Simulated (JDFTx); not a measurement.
# Si (Fd-3m) in JDFTx: a series of runs

The runs below take Si through relaxation of cell and atoms, single point, relaxation of the atoms, with PBE+D3, PBEsol, LDA.

Everything below comes from runs of JDFTx 1.7.0 (patched build). Logs are shortened: lines on timing, memory, paths and dates and some standing lists are left out, and cuts for length are marked. The log counts tension as positive stress, the text compression.

### 1 The structure

It takes space group Fd-3m (No. 227, cubic). Conventional cell: a = 5.444 Å, b = 5.444 Å, c = 5.444 Å, α = 90.00°, β = 90.00°, γ = 90.00°. Si (site symmetry -43m) is surrounded by 4 Si at 2.36 Å.

### 2 Relaxation of cell and atoms, PBE+D3

Si.in

```
lattice \
    0.0000000000     2.7218511865     2.7218511865 \
    2.7218511865     0.0000000000     2.7218511865 \
    2.7218511865     2.7218511865     0.0000000000
latt-scale 1.889726124626 1.889726124626 1.889726124626
coords-type Lattice
ion Si     0.5000000000     0.5000000000     0.5000000000 1
ion Si     0.7500000000     0.7500000000     0.7500000000 1

ion-species pseudo/Si.upf
elec-cutoff 18 144
elec-ex-corr gga-PBE
van-der-waals D3
kpoint-folding 8 8 8
elec-smearing Fermi 0.0018374661
elec-n-bands 9
electronic-SCF nIterations 100 energyDiffThreshold 1e-09
electronic-minimize nIterations 30 energyDiffThreshold 1e-7
forces-output-coords Cartesian
lattice-minimize nIterations 40 energyDiffThreshold 1e-6

dump-name run.$VAR
dump End Ecomponents EigStats BandEigs Kpoints Forces Stress ElecDensity Dtot KEdensity
```

Potentials or basis: PseudoDojo-SR-PBE-0.5-standard.

Launch:

```console
$ jdftx -c 1 -i Si.in -o Si.out
```

Output:

```text
*************** JDFTx 1.7.0 (patched build) ***************

Input parsed successfully to the following command list (including defaults):
[... the input with its defaults ...]

---------- Setting up symmetries ----------

Found 48 point-group symmetries of the bravais lattice
Found 48 space-group symmetries with basis
Applied RMS atom displacement 0 bohrs to make symmetries exact.

---------- Initializing the Grid ----------
R =
[            0      5.14355      5.14355  ]
[      5.14355            0      5.14355  ]
[      5.14355      5.14355            0  ]
unit cell volume = 272.157
G =
[  -0.610783   0.610783   0.610783  ]
[   0.610783  -0.610783   0.610783  ]
[   0.610783   0.610783  -0.610783  ]
Minimum fftbox size, Smin = [  40  40  40  ]
Chosen fftbox size, S = [  40  40  40  ]

---------- Initializing tighter grid for wavefunction operations ----------
R =
[            0      5.14355      5.14355  ]
[      5.14355            0      5.14355  ]
[      5.14355      5.14355            0  ]
unit cell volume = 272.157
G =
[  -0.610783   0.610783   0.610783  ]
[   0.610783  -0.610783   0.610783  ]
[   0.610783   0.610783  -0.610783  ]
Minimum fftbox size, Smin = [  28  28  28  ]
Chosen fftbox size, S = [  28  28  28  ]

---------- Exchange Correlation functional ----------
Initalized PBE GGA exchange.
Initalized PBE GGA correlation.

---------- Setting up pseudopotentials ----------
Width of ionic core gaussian charges (only for fluid interactions / plotting) set to 0

Reading pseudopotential file 'pseudo/Si.upf':
  'Si' pseudopotential, 'PBE' functional
  Generated using ONCVPSP code by D. R. Hamann
  4 valence electrons, 2 orbitals, 6 projectors, 1001 radial grid points, with lMax = 2
    3S    l: 0   occupation:  2.0   eigenvalue: -0.397365
    3P    l: 1   occupation:  2.0   eigenvalue: -0.149981
  Core radius for overlap checks: 1.86 bohrs.

Initialized 1 species with 2 total atoms.

Folded 1 k-points by 8x8x8 to 512 k-points.

---------- Setting up k-points, bands, fillings ----------
Reduced to 29 k-points under symmetry.
Computing the number of bands and number of electrons
Calculating initial fillings.
nElectrons:   8.000000   nBands: 9   nStates: 29

----- Setting up reduced wavefunction bases (one per k-point) -----
average nbasis = 992.451 , ideal nbasis = 992.710

Initializing DFT-D3 calculator:
	Parameters set for gga-PBE functional
	s6:  1.000  s_r6:  1.217
	s8:  0.722  s_r8:  1.000
	Per-atom parameters loaded for:
	Si:  sqrtQ[a0]:  4.883  Rcov[a0]:  1.965  CN: [ 0.00 0.95 1.94 2.94 3.87 ]

---------- Setting up ewald sum ----------
Optimum gaussian width for ewald sums = 2.336113 bohr.
Real space sum over 1331 unit cells with max indices [  5  5  5  ]
Reciprocal space sum over 2197 terms with max indices [  6  6  6  ]

Computing DFT-D3 correction:
# coordination-number Si 3.952 3.952
# diagonal-C6 Si 150.84 150.84
EvdW_6 =   -0.004855
EvdW_8 =   -0.005950

---------- Allocating electronic variables ----------
Initializing wave functions:  linear combination of atomic orbitals
Note: number of bands (9) exceeds available atomic orbitals (8)
Si pseudo-atom occupations:   s ( 2 )  p ( 2 )
	FillingsUpdate:  mu: +0.270689766  nElectrons: 8.000000
LCAOMinimize: Iter:   0  F: -7.8652104083701486  |grad|_K:  8.034e-05  alpha:  1.000e+00
	FillingsUpdate:  mu: +0.270580318  nElectrons: 8.000000
LCAOMinimize: Iter:   1  F: -7.8652176664056226  |grad|_K:  2.219e-06  alpha:  9.575e-01  linmin: -1.853e-03  cgtest:  3.930e-03
	FillingsUpdate:  mu: +0.270582618  nElectrons: 8.000000
LCAOMinimize: Iter:   2  F: -7.8652176721335838  |grad|_K:  1.221e-08  alpha:  9.907e-01  linmin: -5.623e-03  cgtest: -2.536e-03
	FillingsUpdate:  mu: +0.270582606  nElectrons: 8.000000
LCAOMinimize: Iter:   3  F: -7.8652176721336451  |grad|_K:  2.673e-09  alpha:  7.647e-01  linmin: -4.219e-01  cgtest:  9.953e-01
LCAOMinimize: Encountered beta<0, resetting CG.
LCAOMinimize: Converged (|Delta F|<1.000000e-06 for 2 iters).

--------- Lattice Minimization ---------

Computing DFT-D3 correction:
# coordination-number Si 3.952 3.952
# diagonal-C6 Si 150.84 150.84
EvdW_6 =   -0.004855
EvdW_8 =   -0.005950

-------- Electronic minimization -----------
Will mix electronic density at each iteration.
	FillingsUpdate:  mu: +0.270582606  nElectrons: 8.000000
	FillingsUpdate:  mu: +0.228599736  nElectrons: 8.000000
SCF: Cycle:  0   F: -7.926509551632591   dF: -6.129e-02   |Residual|: 6.324e-02   |deigs|: 1.366e-01
	FillingsUpdate:  mu: +0.230548046  nElectrons: 8.000000
SCF: Cycle:  1   F: -7.928086160679520   dF: -1.577e-03   |Residual|: 3.797e-02   |deigs|: 1.006e-02
	FillingsUpdate:  mu: +0.236981991  nElectrons: 8.000000
SCF: Cycle:  2   F: -7.928513507209385   dF: -4.273e-04   |Residual|: 7.132e-03   |deigs|: 6.389e-03
	FillingsUpdate:  mu: +0.236072848  nElectrons: 8.000000
SCF: Cycle:  3   F: -7.928522610082965   dF: -9.103e-06   |Residual|: 3.180e-03   |deigs|: 2.911e-03
	FillingsUpdate:  mu: +0.236881558  nElectrons: 8.000000
SCF: Cycle:  4   F: -7.928528101776397   dF: -5.492e-06   |Residual|: 3.426e-04   |deigs|: 2.029e-03
	FillingsUpdate:  mu: +0.236997633  nElectrons: 8.000000
SCF: Cycle:  5   F: -7.928528382534857   dF: -2.808e-07   |Residual|: 2.459e-04   |deigs|: 1.500e-03
	FillingsUpdate:  mu: +0.236957386  nElectrons: 8.000000
SCF: Cycle:  6   F: -7.928528478006538   dF: -9.547e-08   |Residual|: 3.331e-05   |deigs|: 1.056e-03
	FillingsUpdate:  mu: +0.236965395  nElectrons: 8.000000
SCF: Cycle:  7   F: -7.928528501271874   dF: -2.327e-08   |Residual|: 2.695e-05   |deigs|: 7.020e-04
	FillingsUpdate:  mu: +0.236962287  nElectrons: 8.000000
SCF: Cycle:  8   F: -7.928528512005580   dF: -1.073e-08   |Residual|: 1.001e-05   |deigs|: 5.303e-04
	FillingsUpdate:  mu: +0.236960774  nElectrons: 8.000000
SCF: Cycle:  9   F: -7.928528514284959   dF: -2.279e-09   |Residual|: 1.945e-06   |deigs|: 3.055e-04
	FillingsUpdate:  mu: +0.236961175  nElectrons: 8.000000
SCF: Cycle: 10   F: -7.928528515557060   dF: -1.272e-09   |Residual|: 1.563e-06   |deigs|: 2.673e-04
	FillingsUpdate:  mu: +0.236961143  nElectrons: 8.000000
SCF: Cycle: 11   F: -7.928528515813850   dF: -2.568e-10   |Residual|: 1.549e-06   |deigs|: 1.557e-04
	FillingsUpdate:  mu: +0.236960956  nElectrons: 8.000000
SCF: Cycle: 12   F: -7.928528515967471   dF: -1.536e-10   |Residual|: 6.913e-07   |deigs|: 1.909e-04
SCF: Converged (|Delta E|<1.000000e-09 for 2 iters).
[... 25 lines left out ...]
# Ionic positions in lattice coordinates:
ion Si   0.500000000000000   0.500000000000000   0.500000000000000 1
ion Si   0.750000000000000   0.750000000000000   0.750000000000000 1

# Forces in Cartesian coordinates:
force Si  -0.000000000000000  -0.000000000000000   0.000000000000000 1
force Si   0.000000000000000   0.000000000000000  -0.000000000000000 1

# Energy components:
   Eewald =       -8.3783295099594906
       EH =        0.5512120423786062
     Eloc =       -1.7593717566431726
      Enl =        1.1518738055713400
     EvdW =       -0.0108047581547347
      Exc =       -3.0880605402146593
 Exc_core =        0.5446612081812623
       KE =        3.0602919532517650
-------------------------------------
     Etot =       -7.9285275555890831
       TS =        0.0000009603783878
-------------------------------------
        F =       -7.9285285159674705

LatticeMinimize: Iter:   0  F: -7.928528515967471  |grad|_K:  1.159e-03

#--- Lowdin population analysis ---
# oxidation-state Si +0.036 +0.036

Computing DFT-D3 correction:
# coordination-number Si 3.951 3.951
# diagonal-C6 Si 150.84 150.84
EvdW_6 =   -0.004853
EvdW_8 =   -0.005949

-------- Electronic minimization -----------
Will mix electronic density at each iteration.
	FillingsUpdate:  mu: +0.236960956  nElectrons: 8.000000
	FillingsUpdate:  mu: +0.236847050  nElectrons: 8.000000
SCF: Cycle:  0   F: -7.928529801303896   dF: -6.516e-09   |Residual|: 1.431e-05   |deigs|: 1.122e-04
	FillingsUpdate:  mu: +0.236848361  nElectrons: 8.000000
SCF: Cycle:  1   F: -7.928529818327744   dF: -1.702e-08   |Residual|: 1.685e-05   |deigs|: 3.790e-04
	FillingsUpdate:  mu: +0.236844021  nElectrons: 8.000000
SCF: Cycle:  2   F: -7.928529817709284   dF: +6.185e-10   |Residual|: 4.169e-05   |deigs|: 2.487e-04
	FillingsUpdate:  mu: +0.236851886  nElectrons: 8.000000
SCF: Cycle:  3   F: -7.928529818557463   dF: -8.482e-10   |Residual|: 2.031e-06   |deigs|: 1.254e-04
	FillingsUpdate:  mu: +0.236851836  nElectrons: 8.000000
SCF: Cycle:  4   F: -7.928529818566974   dF: -9.512e-12   |Residual|: 1.002e-06   |deigs|: 6.381e-05
SCF: Converged (|Delta E|<1.000000e-09 for 2 iters).

Setting wave functions to eigenvectors of Hamiltonian

Computing DFT-D3 correction:
# coordination-number Si 3.951 3.951
# diagonal-C6 Si 150.84 150.84
EvdW_6 =   -0.004853
EvdW_8 =   -0.005949
LatticeMinimize: 	Wolfe criterion not satisfied: alpha: 1  (E-E0)/|gdotd0|: -0.969847  gdotd/gdotd0: 0.940278 (taking cubic step)
[... 303 lines left out ...]
Computing DFT-D3 correction:
# coordination-number Si 3.941 3.941
# diagonal-C6 Si 150.92 150.92
EvdW_6 =   -0.004830
EvdW_8 =   -0.005937
LatticeMinimize: 	Wolfe criterion not satisfied: alpha: 1.03336  (E-E0)/|gdotd0|: -53.1425  gdotd/gdotd0: 7.08001 (taking cubic step)

Computing DFT-D3 correction:
# coordination-number Si 3.941 3.941
# diagonal-C6 Si 150.92 150.92
EvdW_6 =   -0.004830
EvdW_8 =   -0.005937

-------- Electronic minimization -----------
Will mix electronic density at each iteration.
	FillingsUpdate:  mu: +0.235126004  nElectrons: 8.000000
	FillingsUpdate:  mu: +0.235126004  nElectrons: 8.000000
SCF: Cycle:  0   F: -7.928539820257723   dF: +4.619e-14   |Residual|: 2.815e-10   |deigs|: 1.439e-05
	FillingsUpdate:  mu: +0.235126004  nElectrons: 8.000000
SCF: Cycle:  1   F: -7.928539820257695   dF: +2.753e-14   |Residual|: 7.247e-10   |deigs|: 1.431e-05
SCF: Converged (|Residual|<1.000000e-07 for 2 iters).

Setting wave functions to eigenvectors of Hamiltonian

Computing DFT-D3 correction:
# coordination-number Si 3.941 3.941
# diagonal-C6 Si 150.92 150.92
EvdW_6 =   -0.004830
EvdW_8 =   -0.005937
# Lattice vectors:
R =
[            0      5.15252      5.15252  ]
[      5.15252            0      5.15252  ]
[      5.15252      5.15252            0  ]
unit cell volume = 273.582

# Strain tensor in Cartesian coordinates:
[   0.00174267            0            0  ]
[            0   0.00174267            0  ]
[            0            0   0.00174267  ]

# Stress tensor in Cartesian coordinates [Eh/a0^3]:
[ -1.66631e-08            0            0  ]
[            0 -1.66631e-08            0  ]
[            0            0 -1.66631e-08  ]

# Ionic positions in lattice coordinates:
ion Si   0.500000000000000   0.500000000000000   0.500000000000000 1
ion Si   0.750000000000000   0.750000000000000   0.750000000000000 1

# Forces in Cartesian coordinates:
force Si  -0.000000000000000   0.000000000000000  -0.000000000000000 1
force Si  -0.000000000000000   0.000000000000000  -0.000000000000000 1

# Energy components:
   Eewald =       -8.3637542368925519
       EH =        0.5535021450714558
     Eloc =       -1.7713354477180130
      Enl =        1.1505012827985071
     EvdW =       -0.0107672034174071
      Exc =       -3.0851624557395865
 Exc_core =        0.5446610907935632
       KE =        3.0538158962239512
-------------------------------------
     Etot =       -7.9285389288800827
       TS =        0.0000008913776122
-------------------------------------
        F =       -7.9285398202576953

LatticeMinimize: Iter:   4  F: -7.928539820257695  |grad|_K:  1.218e-06  alpha:  1.033e+00  linmin: -1.000e+00
LatticeMinimize: Converged (|Delta F|<1.000000e-06 for 2 iters).

#--- Lowdin population analysis ---
# oxidation-state Si +0.036 +0.036

Dumping 'run.eigStats' ...
	eMin: -0.212319 at state 0 ( [ +0.000000 +0.000000 +0.000000 ] spin 0 )
	HOMO: +0.224235 at state 0 ( [ +0.000000 +0.000000 +0.000000 ] spin 0 )
	mu  : +0.235126
	LUMO: +0.247499 at state 17 ( [ +0.000000 +0.375000 +0.375000 ] spin 0 )
	eMax: +0.626547 at state 20 ( [ +0.000000 +0.500000 +0.500000 ] spin 0 )
	HOMO-LUMO gap: +0.023264
	Optical gap  : +0.093732 at state 0 ( [ +0.000000 +0.000000 +0.000000 ] spin 0 )
Done!
```

Run time: 36 s. Hardware: 1 thread of Arm Neoverse V2, shared host; peak memory 0.06 GiB.

Results:

| Item | Value |
| --- | --- |
| Free energy | -215.7466 eV |
| Relaxed volume | 20.27 Å³/atom |
| Relaxed cell | a = 3.856 Å, b = 3.856 Å, c = 3.856 Å, α = 60.00°, β = 60.00°, γ = 60.00° |
| Space group after relaxing (to 0.05 Å) | Fd-3m (No. 227) |
| Energy gained by relaxing | 0.2 meV/atom |
| Ionic steps | 5 |
| Pressure after relaxing | 0.0 GPa |
| Band gap on the k mesh | 0.63 eV, indirect (least direct gap 2.55 eV) |

The path:
| step | energy change (eV) | largest force (eV/Å) | pressure (GPa) | volume (Å³) |
| --- | --- | --- | --- | --- |
| 1 | 0.0000 | 0.0000 | 0.47 | 40.33 |
| 2 | -0.0001 | 0.0000 | 0.39 | 40.37 |
| 3 | -0.0003 | 0.0000 | 0.01 | 40.54 |
| 4 | -0.0003 | 0.0000 | 0.00 | 40.54 |
| 5 | -0.0003 | 0.0000 | 0.00 | 40.54 |

Final structure:
```
Si
1.0
     0.00000    2.72660    2.72660
     2.72660    0.00000    2.72660
     2.72660    2.72660    0.00000
Si
2
Direct
  0.50000 0.50000 0.50000
  0.75000 0.75000 0.75000
```

[end of part 1 of 2]
